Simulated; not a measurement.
FeNi (P4/mmm); Ni2 tilted by 45° from z and held.

```
Fe Ni
1.0
     2.53300    0.00000    0.00000
     0.00000    2.53300    0.00000
     0.00000    0.00000    3.58200
Fe Ni
1 1
Direct
  0.00000 0.00000 0.00000
  0.50000 0.50000 0.50000
```

The source of the geometry is a structure as deposited in COD; atoms and cell stay fixed.

Settings: LDA, 15×15×11 k mesh, Fermi–Dirac smearing of 0.08 eV. PAW means the program on its default frozen-core files. Site moments are integrated in spheres about the atoms. Start moments (μB): Fe1 2.6, Ni2 0.7.

Iteration by iteration:

| iteration | Harris–Foulkes energy less the last (meV) | density residual (eV) | ∫|m| (μB) |
| --- | --- | --- | --- |
| 1 | -86.728 | 2.2e+00 | 3.1166 |
| 2 | -2258.120 | 6.7e+01 | 2.4081 |
| 3 | -44.160 | 1.7e+00 | 3.1404 |
| 4 | 21.390 | 3.2e-01 | 3.1770 |
| 5 | -23.403 | 5.0e-01 | 3.2168 |
| 6 | -21.687 | 8.3e-02 | 3.2928 |
| 7 | -23.447 | 2.7e-02 | 3.3153 |
| 8 | -24.244 | 2.1e-02 | 3.3264 |
| 9 | -24.394 | 1.5e-02 | 3.3311 |
| 10 | -25.199 | 5.2e-04 | 3.3436 |
| 11 | -24.548 | 1.3e-04 | 3.3552 |
| 12 | -25.344 | 7.9e-05 | 3.3647 |
| 13 | -25.231 | 1.7e-05 | 3.3647 |
| 14 | -25.244 | 3.0e-05 | 3.3648 |
| 15 | -25.224 | 3.8e-07 | 3.3647 |
| 16 | -25.223 | 3.4e-08 | 3.3647 |
| 17 | -47.107 | 2.4e-03 | 3.3621 |
| 18 | -13.008 | 2.2e-01 | 3.3568 |
| 19 | -7.815 | 1.3e-01 | 3.3577 |
| 20 | -3.014 | 4.8e-02 | 3.3579 |
| 21 | -1.171 | 1.5e-03 | 3.3558 |
| 22 | -5.444 | 1.0e-05 | 3.3555 |
| 23 | -5.752 | 7.0e-05 | 3.3553 |
| 24 | -7.237 | 4.6e-04 | 3.3551 |
| 25 | 0.075 | 4.1e-02 | 3.3555 |
| 26 | -9.289 | 1.5e-01 | 3.3450 |
| 27 | 0.082 | 3.2e-07 | 3.3535 |
| 28 | -0.106 | 1.1e-05 | 3.3535 |
| 29 | -0.042 | 5.6e-06 | 3.3534 |
| 30 | -0.001 | 7.6e-07 | 3.3534 |
| 31 | 0.004 | 2.0e-07 | 3.3534 |
| 32 | 0.000 | 2.2e-09 | 3.3534 |

Site moments (μB): Fe1 (0.00, 0.00, 2.60); Ni2 (0.43, 0.00, 0.42). Cell moment 3.02 μB.

The PAW files were made with PBE; the program remakes their cores once for the run's functional and then keeps them frozen. The runs typed with the search for lower states off end where their start leads. The magnetic state is the one that this cell and start allow. It needn't be the compound's measured order, which may need a larger cell or be absent.

The run behind this (2 atoms in its input) took 80 s of wall time on 2 threads of Arm Neoverse V1, with a peak memory of 0.57 GiB. Command: `dft run input.yaml --threads 2 --pin off --max-ram 4096MiB --backend cpu --events-out ev --progress --plain --runs-dir out`. The host was shared, and the program was a development build.
